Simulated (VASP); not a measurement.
Crystal: B2O3.

```
CELL_PARAMETERS angstrom
3.91700 -2.31248 0.00000
3.91700 2.31248 0.00000
0.00000 0.00000 4.13586
ATOMIC_POSITIONS crystal
B 0.00606 0.32431 0.56764
B 0.99394 0.67569 0.06764
B 0.32431 0.00606 0.06764
B 0.67569 0.99394 0.56764
O 0.75541 0.24459 0.50029
O 0.24459 0.75541 0.00029
O 0.92048 0.66033 0.41852
O 0.07952 0.33967 0.91852
O 0.66033 0.92048 0.91852
O 0.33967 0.07952 0.41852
```

The cell is a database's computed one.

Base run:

- Program: VASP 6.6.1
- Functional: PBEsol
- Potentials or basis: VASP PAW PBE potentials, release 64 (B, O)
- Cutoff: 520 eV
- k mesh: 8 × 8 × 8
- Occupations: gaussian, width 0.02 eV
- Spin: no spin polarisation

Its results: band gap on the k mesh 8.40 eV, indirect (least direct gap 8.70 eV); pressure 0.4 GPa; largest force 0.004 eV/Å.

**Question.** The run is repeated on the same cell with these changes: cutoff from 520 eV to 700 eV; k mesh from 8 × 8 × 8 to 6 × 6 × 6. What comes out?

**Answer.** Band gap on the k mesh 8.42 eV, indirect (least direct gap 8.70 eV); pressure 0.0 GPa; largest force 0.008 eV/Å.

Caveats: the PAW data sets were made with another functional, which shifts forces and pressure a little.

A k mesh can miss the band edges.

Of two timed runs behind this (PBEsol single point; inputs of 10 atoms), the shorter took 2 min of wall time and the longer 2.5 min, on one MPI rank of AMD EPYC 9R45 (Zen 5). Launch command: `mpirun -np 1 vasp_std > vasp.out`. The hosts were shared with other jobs.
